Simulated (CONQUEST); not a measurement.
Wanted: the native input for a CONQUEST 1.3 run.

```yaml
Task: single point
Functional: PBE
Potentials_or_basis: PseudoDojo NC PBE, DZP, grid cutoff 120 Ha
k_mesh: 8 × 8 × 1
Occupations: fermi-dirac, width 0.05 eV
Spin: no spin polarisation
Solver: diagonalisation
SCF_tolerance: 1e-06
```

The system is Nb4Ir3, a slab with vacuum.

```
CELL_PARAMETERS angstrom
2.84800 0.00000 0.00000
0.00000 2.84800 0.00000
0.00000 0.00000 26.58900
ATOMIC_POSITIONS crystal
Nb 0.50000 0.50000 0.71793
Ir 0.00000 0.00000 0.64529
Nb 0.50000 0.50000 0.57264
Ir 0.00000 0.00000 0.50000
Nb 0.50000 0.50000 0.42736
Ir 0.00000 0.00000 0.35471
Nb 0.50000 0.50000 0.28207
```

The cell isn't the ideal one: the (0 0 1) slab of NbIr, cut from the database cell, not relaxed.

The input as run:

Conquest_input

```
IO.Title Nb4Ir3
IO.Coordinates coords.dat
IO.FractionalAtomicCoords T
IO.Iprint 2
IO.Iprint_init 1
General.NumberOfSpecies 2
General.PseudopotentialType hamann
AtomMove.TypeOfRun static
AtomMove.FullStress T
Grid.GridCutoff 120
DM.SolutionMethod diagon
Diag.MPMesh T
Diag.GammaCentred T
Diag.MPMeshX 8
Diag.MPMeshY 8
Diag.MPMeshZ 1
Diag.kT 0.00183747
minE.SCTolerance 1e-6
SC.MaxIters 100
IO.AtomChargeOutput T
SC.KerkerPreCondition T
SC.KerkerFactor 0.3
SC.LinearMixingFactor 0.3
IO.DumpChargeDensity T
IO.DumpESPot T
%block ChemicalSpeciesLabel
1 92.910 Nb
2 192.220 Ir
%endblock
```

coords.dat

```
    5.3819400029     0.0000000000     0.0000000000
    0.0000000000     5.3819400029     0.0000000000
    0.0000000000     0.0000000000    50.2459279277
7
  0.5000000000   0.5000000000   0.7179284670 1 T T T
  0.0000000000   0.0000000000   0.6452856440 2 T T T
  0.5000000000   0.5000000000   0.5726428220 1 T T T
  0.0000000000   0.0000000000   0.5000000000 2 T T T
  0.5000000000   0.5000000000   0.4273571780 1 T T T
  0.0000000000   0.0000000000   0.3547143560 2 T T T
  0.5000000000   0.5000000000   0.2820715330 1 T T T
```

Potentials or basis: PseudoDojo NC PBE, DZP, grid cutoff 120 Ha.

Command:

```console
$ OMP_NUM_THREADS=1 Conquest
```

Results of the run:

```
Largest force          : 0.645 eV/Å
Band gap on the k mesh : none (metal or under the smearing width)
Mulliken charges       : Nb +0.21, +0.33; Ir -0.37, -0.35 e
Work function          : 4.54 eV
```

Caveat: a basis that ends near the atoms lowers the work function, often by some tenths of an eV; Mulliken charges move with the basis; the basis of atomic orbitals isn't converged, which shifts pressures, moduli and gaps.

It took 8.7 min on 1 thread of Intel(R) Xeon(R) CPU @ 2.80GHz (Skylake/Cascade Lake) (shared host), peak memory 2.1 GiB.
